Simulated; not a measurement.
**ScGa3: strain energy, fitted**

ScGa3, Pm-3m, a = 4.049 Å. The structure is a COD entry; whether it is the stable form wasn't checked. The program: PBEsol, PAW, 420 eV, Γ-centred 14×14×14 mesh on 4 atoms, Gaussian smearing 0.10 eV; no spin polarisation. Series: equal strain along all axes, cell held, atoms fixed by symmetry; x is the strain in per cent. y is the free energy over the unstrained cell, V0 = 16.590 Å³/atom.

```
x (%) y (meV/atom)
 -3.0         36.97
 -2.0         15.46
 -1.0          3.48
  0.0          0.00
  1.0             ?
  2.0         15.31
  3.0         32.73
```

Problem. Fit y = c2 x² + c3 x³ to the other rows, turn c2 into a modulus, and predict the missing energy.

Solution. Least squares on the rows shown. y = 3.8656 x² − 0.072649 x³. In eV per unit strain² c2 is 38.66; the stiffness is B for this strain (E = 9/2 B V0 ε², shape held): 2 × 38.66 × 160.2 / (9 × 16.590) = 83 GPa. The unstrained cell keeps some stress along the strain, worth a slope of 0.48 meV/atom per %, which the form leaves out. At x = 1.0 the fit asked for gives 3.79 meV/atom. The run gave 4.18 meV/atom, so the fit is 0.39 meV/atom too low, within the rms miss on the fitted rows (0.40 meV/atom).

Run times: 7 of the runs behind this (PBEsol single point; inputs of 4 atoms) needed 13 to 21 s of wall time each (median 18 s), on one thread of Arm Neoverse V1. Launch command: `dft run input.yaml --threads 1 --pin off --max-ram 2560MiB --backend cpu --events-out ev --progress --plain --runs-dir out`. The hosts were shared, and the program was a development build.
